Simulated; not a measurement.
## A series in displacement on AlGaN2

All results are calculated. One atom of a crystal moved along a line, all else fixed, by plane-wave density functional theory with PAW datasets, free energies less that of the undisturbed cell, pressure positive in compression; scalar-relativistic.

The cell before atoms are moved (space group P3m1, No. 156):
```
CELL_PARAMETERS angstrom
3.17220 0.00000 0.00000
-1.58610 2.74720 0.00000
0.00000 0.00000 5.14280
ATOMIC_POSITIONS crystal
Al 0.00000 0.00000 0.99930
Ga 0.66670 0.33330 0.49730
N 0.66670 0.33330 0.11170
N 0.00000 0.00000 0.62820
```

Settings of every row: functional PBE; dispersion none; spin none; wave cutoff 420 eV; k mesh 12x12x6; occupations gaussian; smearing width 0.05 eV; k shift 0x0x0; start relaxed; moved atom 3; direction -0.82589, -0.47683, -0.3009 Cartesian unit vector.

Limits: the cell comes from a prototype or a list of computed structures and needn't be the stable phase.

| row | displacement (Å) | force along direction (eV/Å summed over the moved atoms) | energy change (eV a cell) | pressure (GPa) |
| --- | --- | --- | --- | --- |
| 1 | -0.2 | 1.7768 | 0.2079 | 1.642 |
| 2 | -0.15 | ? | ? | ? |
| 3 | -0.1 | 1.1143 | 0.0601 | 0.484 |
| 4 | -0.05 | 0.6224 | 0.0161 | 0.135 |
| 5 | 0 | -0.0004 | 0 | 0.005 |
| 6 | 0.05 | -0.7777 | 0.0188 | 0.15 |
| 7 | 0.1 | -1.7388 | 0.0808 | 0.637 |
| 8 | 0.15 | -2.9212 | 0.1963 | 1.538 |
| 9 | 0.175 | -3.6098 | 0.2778 | 2.17 |
| 10 | 0.2 | -4.3727 | 0.3774 | 2.938 |

Question: what force along direction should row 2 give?

Worked fit of force along direction. Take t = displacement, in Å. The shown rows have t = -0.2, -0.1, -0.05, 0, 0.05, 0.1, 0.15, 0.175, 0.2. Least squares give force along direction = 0.0102 − 15.02512 × t − 32.3524 × t² eV/Å summed over the moved atoms; a straight line predicts inner rows, each left out in turn, worse (root mean square 0.43 against 0.068 eV/Å summed over the moved atoms). The rows lie off it by 0.0557, -0.0749, -0.0582, -0.0106, 0.0442, 0.0770, 0.0503, 0.0002, -0.0838 (root mean square 0.057 eV/Å summed over the moved atoms), a smooth pattern that one more power would take up: the form is only approximate. The withheld row has t = -0.15, so the fit gives 0.0102 − 15.02512 × (-0.15) − 32.3524 × (-0.15)² = 1.5360 eV/Å summed over the moved atoms.

The calculation gave 1.494 eV/Å summed over the moved atoms. The fit lies 0.0420 eV/Å summed over the moved atoms (2.8 % of the value, 0.68 % of the column's range) above it; its largest miss of a shown row is 0.0838 eV/Å summed over the moved atoms.

The other values of row 2: energy change 0.1257 eV a cell; pressure 1.002 GPa.
